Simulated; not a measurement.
The calculation used an electronic-structure code, DFT PBE, scalar-relativistic, plane waves, PAW. All cells share a 420 eV cutoff and Γ-centred k meshes spaced at most about 0.3 Å⁻¹ (2π included). No spin polarisation.

These are static total energies at zero pressure.

Compare these two cells of CdS, each relaxed at this level.

A.

```cif
data_structure
_symmetry_space_group_name_H-M 'P4_2/mnm'
_symmetry_Int_Tables_number 136
_cell_length_a 7.2080
_cell_length_b 7.2080
_cell_length_c 4.2120
_cell_angle_alpha 90.000
_cell_angle_beta 90.000
_cell_angle_gamma 90.000
_cell_volume 218.84
loop_
_atom_site_label
_atom_site_type_symbol
_atom_site_symmetry_multiplicity
_atom_site_Wyckoff_symbol
_atom_site_fract_x
_atom_site_fract_y
_atom_site_fract_z
_atom_site_occupancy
Cd1 Cd 4 f 0.67868 0.67868 0.00000 1
S1 S 4 g 0.81750 0.81750 0.50000 1
```

B.

```cif
data_structure
_symmetry_space_group_name_H-M 'F-43m'
_symmetry_Int_Tables_number 216
_cell_length_a 5.9264
_cell_length_b 5.9264
_cell_length_c 5.9264
_cell_angle_alpha 90.000
_cell_angle_beta 90.000
_cell_angle_gamma 90.000
_cell_volume 208.15
loop_
_atom_site_label
_atom_site_type_symbol
_atom_site_symmetry_multiplicity
_atom_site_Wyckoff_symbol
_atom_site_fract_x
_atom_site_fract_y
_atom_site_fract_z
_atom_site_occupancy
Cd1 Cd 4 a 0.00000 0.00000 0.00000 1
S1 S 4 c 0.25000 0.25000 0.25000 1
```

Question: Which form is favoured at zero pressure, and by what margin per atom?

Answer: B is lower, by 28 meV/atom. A has space group P4_2/mnm (No. 136), 27.4 Å³/atom and a gap of 1.20 eV on its mesh; B has the zinc blende type, space group F-43m (No. 216), 26.0 Å³/atom and a gap of 1.04 eV. The denser one is the lower, and pressure would at first widen the difference. In A, Cd has 4 S at 2.54–2.60 Å; S has 4 Cd at 2.54–2.60 Å. In B, around Cd lie 4 S at 2.57 Å; S has 4 Cd at 2.57 Å. Origin: A, invented; B, reached from a cell as deposited in COD, among other starts. Shaken at random and relaxed again, A came back. The lowest form computed isn't among them: it has the wurtzite type, space group P6_3mc (No. 186), 26.0 Å³/atom, is reached from a cell as deposited in COD and lies 1 meV/atom below the best shown.

Kohn–Sham gaps at this level usually fall short of measured ones. Cells without such a test can be saddle points. Some candidate types were left out of the draw beforehand, so a known form may be missing.
